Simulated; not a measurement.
**SiC with Ta replacing Si, one structure, two calculations**

Cell: a supercell of SiC (wurtzite type, P6_3mc) built from a COD entry, with the ions relaxed around the defect (PBE).

Space group P3m1 (No. 156); a = 6.1520, c = 10.0960 Å, γ = 120.00°.

```csv
site,Wyckoff,site symmetry,x,y,z
Ta,1a,3m.,0.0000,0.0000,0.0019
Si2,1a,3m.,0.0000,0.0000,0.5025
Si3,3d,.m.,0.9990,0.4995,0.0034
Si4,3d,.m.,0.9988,0.4994,0.5027
Si9,3d,.m.,0.1678,0.8322,0.2560
Si10,3d,.m.,0.1687,0.8313,0.7490
Si15,1c,3m.,0.6667,0.3333,0.2526
Si16,1c,3m.,0.6667,0.3333,0.7527
C17,1a,3m.,0.0000,0.0000,0.2054
C18,1a,3m.,0.0000,0.0000,0.6918
C19,3d,.m.,0.0007,0.5004,0.1908
C20,3d,.m.,0.9973,0.4987,0.6888
C25,3d,.m.,0.1676,0.8324,0.4427
C26,3d,.m.,0.1777,0.8223,0.9334
C31,1c,3m.,0.6667,0.3333,0.4392
C32,1c,3m.,0.6667,0.3333,0.9405
```

One atom of each set is listed.

First run. Method: Kohn–Sham DFT, PBE, plane waves and PAW, scalar-relativistic, collinear spin, 420 eV cutoff, Γ-centred 4×4×2 k-points, Fermi–Dirac smearing 0.01 eV. Start moments as typed (μB): 1 on each Ta, none on the rest.

```csv
site,V_zz (10²¹ V/m²),η,m (μB)
Ta,1.95,0.00,0.00
Si2,0.91,0.00,0.00
Si3,-1.25,0.93,0.00
Si4,0.18,0.30,0.00
Si9,-0.61,0.74,0.00
Si10,1.09,0.41,0.00
Si15,-0.021,0.00,0.00
Si16,0.45,0.00,0.00
C17,-1.55,0.00,0.00
C19,0.33,0.38,0.00
C20,0.082,0.27,0.00
C25,0.25,0.37,0.00
C26,-1.80,0.04,0.00
C32,0.095,0.00,0.00
```

Second run. The same atoms and settings, except that the functional is r2SCAN and the cutoff is 500 eV.

**Question.** What does the second run give?

**Answer.** 

```csv
site,V_zz,η,change of V_zz,m (μB)
Ta,0.70,0.00,-1.25,0.16
Si2,0.97,0.00,+0.06,0.00
Si3,-1.24,0.76,+0.01,0.01
Si4,0.21,0.20,+0.03,0.00
Si9,-0.59,0.64,+0.02,0.00
Si10,1.04,0.42,-0.05,0.00
Si15,0.017,0.00,+0.04,0.00
Si16,0.47,0.00,+0.02,0.00
C17,-1.56,0.00,-0.01,0.00
C19,0.34,0.34,+0.01,0.00
C20,0.089,0.36,+0.01,0.00
C25,0.25,0.51,0.00,0.00
C26,-1.81,0.05,-0.01,-0.01
C32,0.11,0.00,+0.01,0.00
```

The largest change of V_zz is on Ta, from 1.95 to 0.70. Where |V_zz| stays above 0.1, η moves most on Si3, from 0.93 to 0.76. The table leaves out 2 of the 16 sites, with |V_zz| up to 0.31; their tensors move by 0.01 at most along any direction. The statements above cover all sites. The absolute magnetisation of the cell goes from 0.0 to 0.7 μB.

The defect repeats with the cell of 32 atoms, so it feels its images: sites between two images don't show the values beside a lone defect, and zeros or small values of η there can come from the images' arrangement. C and Si carry a gradient in the pure host already, so the values there aren't the defect's effect alone. The defect cell has no gap above 0.1 eV on its mesh, so the values can hang on the smearing and the k-mesh. Without spin–orbit coupling the gradients at and beside Ta can be off by some per cent, at some sites by far more.
For the first run: The centre was started off its lattice site, so that it could distort. With these PAW files V_zz is typically within 2 to 3 % of all-electron values, but misses above 10 % occur on Ta. The cell keeps the host's lattice, and with the defect in it the PBE pressure is 9 GPa. The start moments die out, and the run ends without spin.
For the second run: The program didn't check the stability of this electronic state in full, so a lower one may lie near. The cell keeps the host's lattice, and with the defect in it the r2SCAN pressure is 6 GPa. The run lost most of its start moments on Ta; a state with other moments may lie lower.

Cost: of two timed runs behind this (inputs of 32 atoms), the shorter took 34 s of wall time and the longer 3.7 min, on 4 threads of Arm Neoverse V1 or Intel Xeon 6975P-C (Granite Rapids). Launch command: `dft run input.yaml --threads 4 --pin off --max-ram 8192MiB --backend cpu --events-out ev --progress --plain --runs-dir out`. The machines were shared with other jobs. The program was a development build.
